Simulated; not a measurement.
**CdO (Monteponite): the effect of screening**

The system is CdO (Monteponite).

```xyz
2
Lattice="0.0000 2.3495 2.3495 2.3495 0.0000 2.3495 2.3495 2.3495 0.0000" Properties=species:S:1:pos:R:3 pbc="T T T"
Cd    0.0000    0.0000    0.0000
O     2.3495    2.3495    2.3495
```

Alike in all runs:

```yaml
Program: an electronic-structure code
Task: single point
Functional: HSE06 form with a typed share of exact exchange
Potentials_or_basis: built-in PAW
Cutoff: "420 eV (not typed: the program's choice for these potentials)"
k_mesh: 5 × 5 × 5
Occupations: fermi-dirac, width 0.05 eV
Spin: no spin polarisation
Screening_1/Å: 0.6
Share_of_exact_exchange: 0.25
```

Problem. One run gave: gap on the mesh 1.20 eV; pressure 0.5 GPa. Which screening did it use?
A. 0.15
B. 0.6
C. 0.4
D. 0.3
E. 0.1

Solution. A.

| screening | gap on the mesh (eV) | pressure (GPa) |
| --- | --- | --- |
| 0.1 | 1.36 | 0.4 |
| 0.15 | 1.20 | 0.5 |
| 0.2 | 1.07 | 0.6 |
| 0.3 | 0.85 | 0.9 |
| 0.4 | 0.67 | 1.3 |
| 0.6 | 0.39 | 2.2 |

Caveats: all runs use coarse meshes; odd divisions of the mesh miss points on the zone boundary, where band edges often lie, so the gap on the mesh can be too wide; the PAW data sets come from PBE, with cores solved anew for the run's functional, which leaves a small shift of forces and pressure; the thresholds are loose for stress.

A k mesh can miss the band edges.

Cost: 6 timed runs behind this (inputs of 2 atoms) needed 5.9 to 7.7 s of wall time each (median 7.1 s), on 2 threads of Intel Xeon 6975P-C (Granite Rapids). Launch command: `dft run input.yaml --threads 2 --pin off --max-ram 5632MiB --backend cpu --events-out ev --progress --plain --runs-dir out`. The hosts were shared, so the times are rough. The program was a development build.
